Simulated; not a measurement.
**Two states of VPbO3**

```
CELL_PARAMETERS angstrom
3.85715 3.85715 0.00000
0.00000 3.85715 4.75982
3.85715 0.00000 4.75982
ATOMIC_POSITIONS crystal
Pb 0.00000 0.00000 0.00000
Pb 0.50000 0.50000 0.50000
V 0.21630 0.28370 0.28370
V 0.71630 0.78370 0.78370
O 0.39490 0.10510 0.10510
O 0.89490 0.60510 0.60510
O 0.40425 0.59575 0.09575
O 0.90425 0.09575 0.59575
O 0.40425 0.09575 0.59575
O 0.90425 0.59575 0.09575
```

The numbers come from plane-wave PAW DFT: r2SCAN, 500 eV, 5×5×5 Γ-centred k points, fermi-dirac occupations (width 0.1 eV). Nothing was relaxed.

State A: V3 down, V4 up (collinear spin). State B: V3 up, V4 up (collinear spin).

**Question.** Which state is lower, and how do they differ?

**Answer.** State A is lower by 3.7 meV an atom at zero smearing.

```
state  free energy (meV/atom)  largest moment in a small sphere (μB)  net moment (μB/cell)  gap on mesh (eV)  pressure (GPa)  largest force (eV/Å)
    A                     0.0                                   0.74                  0.00              1.12            -7.6                  1.91
    B                     3.3                                   0.76                  2.00              0.45            -7.5                  1.89
```

Origin: a database entry at a rescaled volume. Caveats: no spin-orbit coupling, which can shift this gap by tenths of an eV; atoms or cell far from equilibrium; an odd or shifted mesh can miss the band edges, so this level's true gap may be smaller.

Time and hardware: of two timed runs behind this (inputs of 10 atoms), the shorter needed 72 s of wall time and the longer 3.4 min, on 2 threads (processor not recorded). The program was a development build.
